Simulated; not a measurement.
# MnPt3 (Pm-3m): a series of runs

One crystal, MnPt3, is run at these levels: r2SCAN; tasks: single point, equation of state.

Everything below comes from runs of the program. Logs are shortened: lines on timing, memory, paths and dates and some standing lists are left out, and cuts for length are marked.

### 1 Starting point

The structure is cubic, space group Pm-3m (No. 221). The conventional cell has a = 3.900 Å, b = 3.900 Å, c = 3.900 Å, α = 90.00°, β = 90.00°, γ = 90.00°. Pt (site symmetry 4/mmm) has 8 Pt at 2.76 Å and 4 Mn at 2.76 Å as nearest neighbours. Mn (site symmetry m-3m) has 12 Pt at 2.76 Å as nearest neighbours.

### 2 Single point, r2SCAN, collinear spin, ferromagnetic start, 13.94 Å³/atom (volume scaled by 0.94)

File input.yaml:

```yaml
crystal:
  lattice:
    - [3.820385824, 0.0, 0.0]
    - [0.0, 3.820385824, 0.0]
    - [0.0, 0.0, 3.820385824]
  atoms:
    - { symbol: Pt, position: [0.5, 0.5, 0.0] }
    - { symbol: Pt, position: [0.5, 0.0, 0.5] }
    - { symbol: Pt, position: [0.0, 0.5, 0.5] }
    - { symbol: Mn, position: [0.0, 0.0, 0.0], spin: 4.0 }
hamiltonian:
  xc: r2scan
  pseudopotentials: { kind: paw }
magnetization:
  spin_polarized: true
kpoints:
  mp_grid: { grid: [7, 7, 7] }
scf:
  occupations: { method: fermi_dirac, width: 0.05 }
output:
  forces: true
  stress: true
  eigenvalues: true
```

Potentials or basis: built-in PAW.

Run with:

```console
> dft run input.yaml --threads 2 --pin off --max-ram 5632MiB --backend cpu --events-out ev --progress --plain --runs-dir out
```

The program printed:

```text
Warning: RAYON_NUM_THREADS=2 ignored (pool sized by the plan → 2); use --threads N
Engine: dft, x86_64-unknown-linux-gnu
Pseudopotentials: kind: paw
Pseudopotential: Pt, paw, valence charge 18, recommended cutoff 500 eV (meta_gga), Pt.paw
Pseudopotential: Mn, paw, valence charge 15, recommended cutoff 500 eV (meta_gga), Mn.paw
Functional definition: r2SCAN
  parameter k0 = 0.174
  parameter k1 = 0.065
  parameter a1 = 4.9479
  exchange = r2scan_x(k0 = k0, k1 = k1, a1 = a1)
  correlation = r2scan_c
Crystal: 4 atoms, lattice volume = 55.760 Å³
Basis set: ecut = 500 eV, 1365 PW (Γ), exchange–correlation on 120×120×120 points (64 copies of the dense FFT grid, shifted against one another)
Bands: 44, of which v1, the nominal top of the filled ones, is band 35 counted from 1 (34 counted from 0)
Symmetry: 48 space group operations
Space group: Pm-3m (ITA 221), of the structure as read, at distance tolerance 3.8e-5 Å
Magnetic group: BNS 221.92 (UNI 1594), of the structure as read, at distance tolerance 3.8e-5 Å
k-points: 20 of 343
Non-local potential: Pt, projectors of the file, l = 0: 3, l = 1: 2, l = 2: 2, l = 3: 1
Non-local potential: Mn, projectors of the file, l = 0: 3, l = 1: 2, l = 2: 3, l = 3: 1
PAW form: soft (Blöchl's): semilocal exchange-correlation on the pseudo side does not see the compensation charge
PAW frozen core: Pt, regenerated for the run's functional (the file was generated under x = pbe(κ = 0.804, μ = 0.2195149727645171), c = pbe(β = 0.06672455060314922))
PAW frozen core: Mn, regenerated for the run's functional (the file was generated under x = pbe(κ = 0.804, μ = 0.2195149727645171), c = pbe(β = 0.06672455060314922))
PAW one-centre angular grid: Pt, 590 points (default); XC on 160 Gauss nodes
PAW one-centre angular grid: Mn, 590 points (default); XC on 160 Gauss nodes
Initial density: superposition of atomic densities (chi_scale 0.1, normalization cell, long waves kept (reshape's long-wave potential 0.00 eV rms))
Starting moments: Σ|m| = 4 μB on 1 of 4 sites
Initial wavefunctions: pseudopotential atomic-orbital guess
Functional: x = r2scan, c = r2scan; τ floored in thin density (d = 2e-4 eV/Å³)
SCF iter   1: F=—  HF=-41517.745887 eV  |F-HF|=—  |Δ(HF+E_count)|=         —  Δρ=8.57e-2 (↑8.57e-2 ↓7.98e-2)  dr2=1.99e1  dr2_τ=1.43e-1  dr2_m=2.30e-1  M=4.277 μB ∫|m|=4.392 μB  β_m=1.00  ethr=3.10e-3  ⟨swp⟩=6.2  Hψ=5974  notcnv=0
Mixer restart at iter 1: flushing history
preconditioner: auto → Kerker (q_TF=auto, 2.827 Å⁻¹)  [metal: Δε(μ)=0.057 eV  Ē_g=9.354 eV  σ=0.050 eV  W_gap=0.28  n_scr=18 (ndim 8)  ℏωp=30.2 eV  f_vac=0.000  D(μ)=2.19/eV (n_scr^D=18)]
spin=Collinear: Kerker preconditioning applied to the charge; magnetization (m = ρ↑ − ρ↓) channel mixes plain (no charge-response kernel on spin).
SCF iter   2: F=—  HF=-41516.735498 eV  |F-HF|=—  |Δ(HF+E_count)|=    1.01e0  Δρ=4.69e-2 (↑4.17e-2 ↓4.69e-2)  dr2=6.78e0  dr2_τ=4.50e-2  dr2_m=5.41e-3  M=4.270 μB ∫|m|=4.537 μB  β_m=1.00  ethr=3.10e-3  ⟨swp⟩=2.6  Hψ=3400  notcnv=0  defer=94  κ⁻¹=1.0e0(r=1)
SCF iter   3: F=—  HF=-41516.225827 eV  |F-HF|=—  |Δ(HF+E_count)|=   5.10e-1  Δρ=1.54e-2 (↑1.54e-2 ↓1.33e-2)  dr2=5.23e-1  dr2_τ=4.38e-3  dr2_m=4.20e-3  M=4.354 μB ∫|m|=4.725 μB  β_m=1.00  ethr=3.10e-3  ⟨swp⟩=2.8  Hψ=3115  notcnv=0  defer=97  κ⁻¹=4.1e-2(r=2)
SCF iter   4: F=—  HF=-41516.127636 eV  |F-HF|=—  |Δ(HF+E_count)|=   9.82e-2  Δρ=1.13e-2 (↑9.04e-3 ↓1.13e-2)  dr2=1.63e-1  dr2_τ=4.01e-3  dr2_m=2.59e-3  M=4.391 μB ∫|m|=4.774 μB  β_m=1.00  ethr=7.57e-4  ⟨swp⟩=2.3  Hψ=2644  notcnv=0  defer=101  κ⁻¹=4.7e-3(r=3)
SCF iter   5: F=—  HF=-41516.192293 eV  |F-HF|=—  |Δ(HF+E_count)|=         —  Δρ=5.39e-3 (↑4.20e-3 ↓5.39e-3)  dr2=3.85e-2  dr2_τ=6.51e-4  dr2_m=8.21e-4  M=4.402 μB ∫|m|=4.799 μB  β_m=1.00  ethr=2.36e-4  ⟨swp⟩=2.3  Hψ=2967  notcnv=0  defer=101
Mixer restart at iter 5: flushing history
SCF iter   6: F=—  HF=-41516.206890 eV  |F-HF|=—  |Δ(HF+E_count)|=   1.46e-2  Δρ=4.04e-3 (↑3.69e-3 ↓4.04e-3)  dr2=2.50e-2  dr2_τ=3.93e-4  dr2_m=4.97e-5  M=4.395 μB ∫|m|=4.792 μB  β_m=1.00  ethr=5.57e-5  ⟨swp⟩=1.7  Hψ=1883  notcnv=0  defer=101  κ⁻¹=1.0e0(r=1)
SCF iter   7: F=—  HF=-41516.229365 eV  |F-HF|=—  |Δ(HF+E_count)|=   2.25e-2  Δρ=2.31e-3 (↑1.87e-3 ↓2.31e-3)  dr2=8.13e-3  dr2_τ=1.10e-4  dr2_m=4.65e-5  M=4.384 μB ∫|m|=4.780 μB  β_m=1.00  ethr=3.62e-5  ⟨swp⟩=2.7  Hψ=3097  notcnv=0  defer=101  κ⁻¹=6.2e-2(r=2)
SCF iter   8: F=—  HF=-41516.233864 eV  |F-HF|=—  |Δ(HF+E_count)|=   4.50e-3  Δρ=9.65e-4 (↑7.30e-4 ↓9.65e-4)  dr2=1.69e-3  dr2_τ=1.14e-5  dr2_m=2.50e-5  M=4.381 μB ∫|m|=4.775 μB  β_m=1.00  ethr=1.18e-5  ⟨swp⟩=2.0  Hψ=3093  notcnv=0  defer=101  κ⁻¹=2.4e-2(r=3)
SCF iter   9: F=—  HF=-41516.234094 eV  |F-HF|=—  |Δ(HF+E_count)|=   2.30e-4  Δρ=5.04e-4 (↑4.66e-4 ↓5.04e-4)  dr2=4.31e-4  dr2_τ=5.64e-6  dr2_m=9.34e-7  M=4.381 μB ∫|m|=4.775 μB  β_m=1.00  ethr=2.45e-6  ⟨swp⟩=2.0  Hψ=2420  notcnv=0  defer=101  κ⁻¹=2.0e-3(r=4)
SCF iter  10: F=—  HF=-41516.234326 eV  |F-HF|=—  |Δ(HF+E_count)|=   2.31e-4  Δρ=2.34e-4 (↑2.10e-4 ↓2.34e-4)  dr2=8.39e-5  dr2_τ=1.24e-6  dr2_m=1.77e-6  M=4.381 μB ∫|m|=4.775 μB  β_m=1.00  ethr=6.25e-7  ⟨swp⟩=2.0  Hψ=3180  notcnv=0  defer=101  κ⁻¹=4.5e-4(r=5)
SCF iter  11: F=—  HF=-41516.234386 eV  |F-HF|=—  |Δ(HF+E_count)|=   6.06e-5  Δρ=1.45e-4 (↑1.45e-4 ↓9.97e-5)  dr2=2.83e-5  dr2_τ=3.06e-7  dr2_m=8.48e-7  M=4.382 μB ∫|m|=4.775 μB  β_m=1.00  ethr=1.22e-7  ⟨swp⟩=2.0  Hψ=2976  notcnv=0  defer=101  κ⁻¹=1.4e-4(r=6)
SCF iter  12: F=—  HF=-41516.234400 eV  |F-HF|=—  |Δ(HF+E_count)|=   1.37e-5  Δρ=6.88e-5 (↑6.67e-5 ↓6.88e-5)  dr2=7.47e-6  dr2_τ=1.50e-7  dr2_m=1.08e-7  M=4.382 μB ∫|m|=4.776 μB  β_m=1.00  ethr=4.11e-8  ⟨swp⟩=2.0  Hψ=2697  notcnv=0  defer=101  κ⁻¹=4.5e-5(r=7)
SCF iter  13: F=—  HF=-41516.234404 eV  |F-HF|=—  |Δ(HF+E_count)|=   4.46e-6  Δρ=6.27e-5 (↑6.27e-5 ↓4.57e-5)  dr2=2.61e-6  dr2_τ=5.23e-8  dr2_m=5.47e-8  M=4.383 μB ∫|m|=4.776 μB  β_m=1.00  ethr=1.08e-8  ⟨swp⟩=2.0  Hψ=3007  notcnv=0  defer=101  κ⁻¹=1.9e-5(r=8)
SCF iter  14: F=—  HF=-41516.234410 eV  |F-HF|=—  |Δ(HF+E_count)|=   5.99e-6  Δρ=3.54e-5 (↑3.54e-5 ↓2.39e-5)  dr2=1.41e-6  dr2_τ=1.21e-8  dr2_m=4.59e-8  M=4.383 μB ∫|m|=4.776 μB  β_m=1.00  ethr=3.78e-9  ⟨swp⟩=2.0  Hψ=2927  notcnv=0  defer=101  κ⁻¹=4.3e-6(r=8)
SCF iter  15: F=—  HF=-41516.234410 eV  |F-HF|=—  |Δ(HF+E_count)|=   1.22e-7  Δρ=1.35e-5 (↑1.35e-5 ↓1.09e-5)  dr2=2.94e-7  dr2_τ=1.64e-9  dr2_m=4.90e-9  M=4.382 μB ∫|m|=4.776 μB  β_m=1.00  ethr=2.04e-9  ⟨swp⟩=2.0  Hψ=2330  notcnv=0  defer=101  κ⁻¹=1.6e-6(r=8)
SCF iter  16: F=—  HF=-41516.234410 eV  |F-HF|=—  |Δ(HF+E_count)|=   1.23e-9  Δρ=3.89e-6 (↑3.89e-6 ↓3.40e-6)  dr2=1.53e-8  dr2_τ=4.00e-10  dr2_m=1.40e-9  M=4.382 μB ∫|m|=4.776 μB  β_m=1.00  ethr=4.26e-10  ⟨swp⟩=2.0  Hψ=2528  notcnv=0  defer=101  κ⁻¹=5.0e-6(r=8)
SCF iter  17: F=-41516.234410 eV  HF=-41516.234410 eV  |F-HF|=7.59e-9  |Δ(HF+E_count)|=   2.61e-8  Δρ=1.78e-6 (↑1.78e-6 ↓1.58e-6)  dr2=2.74e-9  dr2_τ=6.30e-11  dr2_m=1.56e-10  M=4.382 μB ∫|m|=4.776 μB  ethr=2.22e-11  ⟨swp⟩=8.8  Hψ=6585  notcnv=0
SCF 1 converged in 17 iterations: F = -41516.234410 eV  dr2 = 2.74e-9
this state was not tested for a lower state beside it, because the mixer in use, unlike msr1, does not test its closes by its own steps (another_mixer; see scf.mixing.algorithm and scf.lower_state_search)
SCF converged after 17 iterations
Magnetization: 4.3824 μB (36.6912 up, 32.3088 down)
Absolute magnetization: 4.7802 μB (∫|ρ↑−ρ↓|, with the PAW one-centre terms)
Spin contamination: 0.2637 ħ² per cell (⟨S²⟩ above its minimum at these occupations)
Per-site moments (μB) at R_I (Å): [(0.17836243028059476, 1.1143360481959845), (0.17836243028059495, 1.1143360481959845), (0.17836243028059526, 1.1143360481959845), (3.916868443200014, 1.1143360481959845)]
Free energy (F): -41516.234410 eV
Harris-Foulkes:  -41516.234410 eV  (|F-HF|=7.59e-9)
Internal energy: -41516.219084 eV  (E = F + TS)
E sigma→0 (E₀):  -41516.226747 eV
Entropy (-TS):   -0.015326 eV (-3.832 meV/atom)
Fermi energy:    23.098052 eV
--- Per-component energies (eV) ---
  E_band       = -598.134230
  E_kinetic    = 2225.309044
  E_local      = -5967.182801  (includes V_loc(G=0)·N_el)
  E_nonlocal   = 854.319346
  E_hartree    = 2304.757695
  E_xc         = -864.342792
  E_vxc        = -1180.761877  (∫ρ·V_xc dr)
  E_paw        = -29755.017722  (= ΣΔE_a)
  E_vpaw       = -1215.716020  (= ΣTr[D̂ρ^β])
  E_aug_tail   = 0.000502  (compensation charges beyond the density's cutoff)
  E_vtau       = 76.379956  (kinetic-family band-sum trace: ∫τ·v_τ [+ j·A + Jᵃ·Aᵃ] dr)
  E_ewald      = -10313.084828
  E_core_change = -0.977526  (= ΣΔE_core)
  E_smearing   = -0.015326  (= −TS)
  E_closure    = -0.000000  (closes the sum)
  Σ components = -41516.234410   (vs F -41516.234410, Δ=0.00e0)
--- Forces (eV/Å), atoms counted from 1 ---
  atom   1  Pt    -0.00000000     0.00000000    -0.00000000
  atom   2  Pt    -0.00000000    -0.00000000     0.00000000
  atom   3  Pt     0.00000000    -0.00000000     0.00000000
  atom   4  Mn    -0.00000000     0.00000000     0.00000000
  max |Σ_I F_I| component: 5.29e-29 eV/Å
--- Stress (GPa, compression-positive) ---
       18.655951      -0.000000       0.000000
       -0.000000      18.655951       0.000000
        0.000000       0.000000      18.655951
  P = ⅓ Tr σ = 18.6560 GPa (186.560 kbar)
--- Band table (eV; the first three rows and the last of 40) ---
  k-point 0 ↑: bands = ["-77.7546", "-77.6992", "-77.6992", "-61.6935", "-31.6398", "-31.6398", "-31.6398", "-31.3192", "-31.3192", "-31.3192", "-31.1842", "-31.1842", "-31.1842", "-29.1678", "-29.1678", "-29.1678", "12.3993", "15.1479", "15.7808", "15.7808", "15.9946", "15.9946", "15.9946", "19.1126", "19.1126", "19.1126", "20.9757", "20.9757", "22.4094", "22.4094", "22.5603", "22.5603", "22.5603", "23.1180", "23.6924", "23.6924", "23.6924", "24.9496", "24.9496", "24.9496", "32.5127", "32.5127", "34.4479", "34.9113"]
  k-point 1 ↑: bands = ["-77.7521", "-77.7016", "-77.6992", "-61.6935", "-31.6270", "-31.6270", "-31.6181", "-31.3230", "-31.3230", "-31.3202", "-31.2070", "-31.1928", "-31.1928", "-29.1705", "-29.1689", "-29.1689", "12.6913", "15.3395", "15.8788", "16.0107", "16.1040", "16.1744", "16.1744", "18.9423", "19.2386", "19.2386", "20.8128", "21.0311", "21.7813", "21.7813", "22.1142", "22.3039", "22.5543", "22.8571", "22.8743", "22.8743", "23.6932", "23.7314", "26.3820", "26.3820", "32.3426", "32.5769", "34.9813", "34.9813"]
  k-point 2 ↑: bands = ["-77.7456", "-77.7082", "-77.6992", "-61.6935", "-31.5940", "-31.5940", "-31.5568", "-31.3367", "-31.3367", "-31.3226", "-31.2708", "-31.2113", "-31.2113", "-29.1766", "-29.1714", "-29.1714", "13.5119", "15.8143", "16.1033", "16.4077", "16.6286", "16.7041", "16.7041", "18.5040", "19.5925", "19.5925", "20.2946", "20.2946", "20.3757", "21.1703", "21.3560", "21.6076", "21.8163", "21.9879", "21.9879", "22.3844", "22.5424", "23.6949", "28.4544", "28.4544", "31.9227", "31.9568", "34.1700", "34.1700"]
  k-point 19 ↓: bands = ["-77.5593", "-77.5566", "-77.5566", "-56.1531", "-31.6022", "-31.3475", "-31.3459", "-31.3459", "-31.0436", "-31.0436", "-30.9628", "-30.9628", "-30.9613", "-23.6671", "-23.6661", "-23.6661", "15.5228", "15.7521", "15.7521", "15.7967", "18.7302", "18.7302", "18.9608", "19.4483", "19.8864", "19.8864", "20.6538", "20.6538", "21.6243", "21.7976", "21.7976", "22.5757", "23.4772", "24.1293", "24.1293", "25.6094", "25.6094", "26.1054", "26.3350", "26.3350", "30.0978", "30.0978", "30.7825", "33.1421"]
```

Run time: 18 s. Hardware: 2 threads of Intel Xeon at 2.70GHz, shared host; peak memory 0.56 GiB.

What came out:

```
Free energy            : -41516.2344 eV
Pressure               : 18.7 GPa
Band gap on the k mesh : none (metal or under the smearing width)
Net moment             : 4.38 μB per cell
Absolute moment        : 4.78 μB per cell
Site moments           : Pt +0.18; Mn +3.92 μB
```

Caveat: the magnetic or orbital state may not be the lowest; the PAW data sets come from PBE, with cores solved anew for the run's functional, which leaves a small shift of forces and pressure.

### 3 Single point, r2SCAN, collinear spin, ferromagnetic start, 14.24 Å³/atom (volume scaled by 0.96)

input.yaml: that of step 2 with these lines changed.

```diff
@@ -2,5 +2,5 @@
   lattice:
-    - [3.820385824, 0.0, 0.0]
-    - [0.0, 3.820385824, 0.0]
-    - [0.0, 0.0, 3.820385824]
+    - [3.847290836, 0.0, 0.0]
+    - [0.0, 3.847290836, 0.0]
+    - [0.0, 0.0, 3.847290836]
   atoms:
```

Potentials or basis: built-in PAW.

Run with:

```console
> dft run input.yaml --threads 2 --pin off --max-ram 5632MiB --backend cpu --events-out ev --progress --plain --runs-dir out
```

Run time: 18 s. Hardware: 2 threads of Intel Xeon at 2.70GHz, shared host; peak memory 0.56 GiB.

Results (log left out):

- Free energy: -41516.3478 eV
- Pressure: 12.1 GPa
- Band gap on the k mesh: none (metal or under the smearing width)
- Net moment: 4.39 μB per cell
- Absolute moment: 4.80 μB per cell
- Site moments: Pt +0.17; Mn +3.95 μB

Caveat: the magnetic or orbital state may not be the lowest; the PAW data sets come from PBE, with cores solved anew for the run's functional, which leaves a small shift of forces and pressure.

(Part 1 of 2 ends here.)
